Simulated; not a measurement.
Two states of YbMn2Ge2

```xyz
5
Lattice="-1.9984 1.9984 5.4077 1.9984 -1.9984 5.4077 1.9984 1.9984 -5.4077" Properties=species:S:1:pos:R:3 pbc="T T T"
Ge    0.0000    0.0000    4.1780
Ge    0.0000    0.0000    6.6374
Mn    0.0000    1.9984    2.7039
Mn    1.9984    0.0000    2.7039
Yb    0.0000    0.0000    0.0000
```

Method: PBE, with U_eff = 2.09 eV on Mn d (all-electron-ortho-atomic projectors); PAW, plane waves to 420 eV, 6×6×6 Γ-centred mesh, tetrahedron occupations, atoms fixed.

State A: Mn3 up, Mn4 up (collinear spin). State B: Mn3 up, Mn4 down (collinear spin).

Which state is lower, and how do they differ?

State B is lower by 57.0 meV an atom at zero smearing.

```csv
state,free energy (meV/atom),largest moment in a small sphere (μB),net moment (μB/cell),gap on mesh (eV),pressure (GPa),largest force (eV/Å)
A,57.0,3.66,7.48,metal,10.4,0.58
B,0.0,3.54,0.00,metal,8.4,0.26
```

Origin: a database entry at a rescaled volume. Caveats: empty levels are not fully converged; the k mesh is coarse if the cell is a metal; forces and stress under tetrahedra may miss the slope of the energy; atoms or cell far from equilibrium.

Of two timed runs behind this (inputs of 5 atoms), the shorter needed 4.5 min of wall time and the longer 4.6 min, on one thread of Arm Neoverse V2. Launch command: `dft run input.yaml --threads 1 --pin off --max-ram 2560MiB --backend cpu --events-out ev --progress --plain --runs-dir out`. The hosts were shared, so the times are rough. The program was a development build.
